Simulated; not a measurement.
All numbers below come from DFT PBE, scalar-relativistic, plane waves, PAW. All cells share a 420 eV cutoff and Γ-centred k meshes spaced at most about 0.3 Å⁻¹ (about 0.25 or finer for metals, 2π included). Spin is collinear in cells that carry moments; the others ran without spin or lost their moments.

All energies are static (0 K, no zero-point motion).

**Question.** Order these relaxed structures of Mn2B by energy, lowest first, with the energy over the lowest of them.
1.
(no moments)
```
Mn B
1.0
    -1.26234    1.93628    2.87488
     1.26234   -1.93628    2.87488
     1.26234    1.93628   -2.87488
Mn B
2 1
Direct
  0.81733 0.81733 0.00000
  0.18267 0.18267 0.00000
  0.50000 0.00000 0.50000
```

2.
(parallel moments up to 2.3 μB, with smaller opposite ones on B)
```
Mn B
1.0
     4.76366    0.00000    0.00000
     0.00000    4.76366    0.00000
     0.00000    0.00000    2.98380
Mn B
4 2
Cartesian
  1.4178 1.4178 0.0000
  0.9640 3.7996 1.4919
  3.3459 3.3459 0.0000
  3.7996 0.9640 1.4919
  0.0000 0.0000 0.0000
  2.3818 2.3818 1.4919
```

**Answer.** 1 (0 meV/atom), 2 (71 meV/atom). Forms: cell 1 Immm; cell 2 anti-rutile type, P4_2/mnm. Counting B atoms around Mn (those within 1.25 times the shortest such distance or 1.15 times the sum of covalent radii): cell 1 has Mn 4; cell 2 has Mn 3. Both come from invented guesses. The lowest form computed isn't among them: it has space group Fmmm (No. 69), 8.9 Å³/atom, is reached from a cell as deposited in COD and lies 0.42 eV/atom below the best shown.

The magnetic state reached may not be the lowest. Cells relaxed within their symmetry can be saddle points. Some structure types and database cells were kept out of the candidates from the start, so a known form may be missing.
